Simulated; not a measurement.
Crystal: TaMoW.

```
W Ta Mo
1.0
     0.00000    2.28605    6.74685
     1.60195    0.00000    6.74685
     1.60195    2.28605    0.00000
W Ta Mo
1 1 1
Direct
  0.33609 0.33609 0.66391
  0.66631 0.66631 0.33369
  0.99760 0.99760 0.00240
```

The cell comes from a database or a generator and needn't be the stable form of this composition.

* Program: an electronic-structure code
* Task: single point
* Functional: PBEsol
* Potentials or basis: built-in PAW
* Cutoff: 420 eV (not typed: the program's choice for these potentials)
* k mesh: 10 × 10 × 10
* Occupations: fermi-dirac, width 0.05 eV
* Spin: no spin polarisation

On this cell: pressure -5.9 GPa; largest force 0.028 eV/Å; band gap on the k mesh none (metal or under the smearing width).

The same run follows on a disturbed copy (atoms moved at random, drawn with an rms of 0.05 Å):

```
W Ta Mo
1.0
     0.00000    2.28605    6.74685
     1.60195    0.00000    6.74685
     1.60195    2.28605    0.00000
W Ta Mo
1 1 1
Cartesian
  1.5771 2.2920 4.5314
  1.5763 2.2726 8.9962
  1.6208 2.2397 13.4424
```

What changes?

The energy (extrapolated to zero smearing) moves by +5.7 meV/atom; pressure -5.7 GPa; largest force 0.506 eV/Å; band gap on the k mesh none (metal or under the smearing width).

Forces on the atoms (eV/Å):
```
W    0.140 -0.293 -0.103
Ta   0.122 -0.035 -0.181
Mo  -0.262  0.328  0.283
```

Stress tensor (GPa, compression positive):
```
-6.17  0.04 -0.18
 0.04 -5.60  0.32
-0.18  0.32 -5.28
```

Caveats: the PAW data sets come from PBE, with cores solved anew for the run's functional, which leaves a small shift of forces and pressure.

Run times: of two timed runs behind this (PBEsol single point; inputs of 3 atoms), the shorter took 9.6 s of wall time and the longer 28 s, on one thread of Intel Xeon at 2.3 GHz. Launch command: `dft run input.yaml --threads 1 --pin off --max-ram 3584MiB --backend cpu --events-out ev --progress --plain --runs-dir out`. The hosts were shared, and the program was a development build.
